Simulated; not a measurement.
Wanted: the native input for a run.

- Task: band structure
- Functional: r2SCAN
- Potentials or basis: all-electron LAPW, scalar-relativistic
- Cutoff: 269 eV (chosen from the basis error)
- Basis error allowed: 0.002 eV/atom
- k mesh: 7 × 7 × 7
- Occupations: fermi-dirac, width 0.05 eV
- Spin: no spin polarisation

Crystal: AlCu3.

```
CELL_PARAMETERS angstrom
3.63738 0.00000 0.00000
0.00000 3.63738 0.00000
0.00000 0.00000 3.63738
ATOMIC_POSITIONS crystal
Cu 0.00000 0.50000 0.50000
Cu 0.50000 0.00000 0.50000
Cu 0.50000 0.50000 0.00000
Al 0.00000 0.00000 0.00000
```

The cell comes from a database or a generator and needn't be the stable form of this composition.

One way to write it, as run:

input.yaml

```yaml
crystal:
  lattice:
    - [3.63737667, 0.0, 0.0]
    - [0.0, 3.63737667, 0.0]
    - [0.0, 0.0, 3.63737667]
  atoms:
    - { symbol: Cu, position: [0.0, 0.5, 0.5] }
    - { symbol: Cu, position: [0.5, 0.0, 0.5] }
    - { symbol: Cu, position: [0.5, 0.5, 0.0] }
    - { symbol: Al, position: [0.0, 0.0, 0.0] }
kpoints:
  mp_grid: { grid: [7, 7, 7] }
  band_path:
    path:
      - [0.0, 0.0, 0.0]
      - [0.0, 0.5, 0.0]
      - [0.5, 0.5, 0.0]
      - [0.0, 0.0, 0.0]
      - [0.5, 0.5, 0.5]
      - [0.0, 0.5, 0.0]
    npoints: 12
scf:
  occupations: { method: fermi_dirac, width: 0.05 }
hamiltonian:
  xc: r2scan
  pseudopotentials: { kind: all_electron, lapw: { basis_error: 0.002 } }
output:
  forces: true
  stress: true
  eigenvalues: true
```

Potentials or basis: all-electron LAPW, scalar-relativistic.

Command:

```console
$ dft run input.yaml --threads 2 --pin off --max-ram 8192MiB --backend cpu --events-out ev --progress --plain --runs-dir out
```

Results of the run:

```yaml
Pressure: 0.4 GPa
Band_gap_along_the_path: none (metal or under the smearing width)
```

Run time: 22 s on 2 threads of Intel(R) Xeon(R) Platinum 8259CL CPU @ 2.50GHz (Skylake/Cascade Lake), on a shared host, peak memory 0.54 GiB.
